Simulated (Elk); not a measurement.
The system is K2S.

```
CELL_PARAMETERS angstrom
0.00000 3.70694 3.70694
3.70694 0.00000 3.70694
3.70694 3.70694 0.00000
ATOMIC_POSITIONS crystal
K 0.25000 0.25000 0.25000
K 0.75000 0.75000 0.75000
S 0.00000 0.00000 0.00000
```

The cell is a database's computed one.

Base run:

* Program: Elk 11.2.3 (patched build)
* Functional: LDA
* Potentials or basis: APW+lo
* rgkmax: 8
* k mesh: 6 × 6 × 6
* Occupations: fermi-dirac, width 0.05 eV
* Spin: no spin polarisation

Its results: band gap on the k mesh 2.10 eV, indirect (least direct gap 2.30 eV).

Problem. The run is repeated on the same cell with these changes: functional from LDA to TB-mBJ. What comes out?

Solution. Band gap on the k mesh 4.93 eV, indirect (least direct gap 5.07 eV).

Caveats: this is a model potential without an energy functional, so only levels have meaning (some runs).

Wall-clock times with 3 atoms in the input: LDA band structure, 11 s; TB-mBJ band structure, 32 s. They ran on 4 threads of Intel Xeon 6975P-C (Granite Rapids). Each time covers all that its run computed. The hosts were shared, so the times are rough.
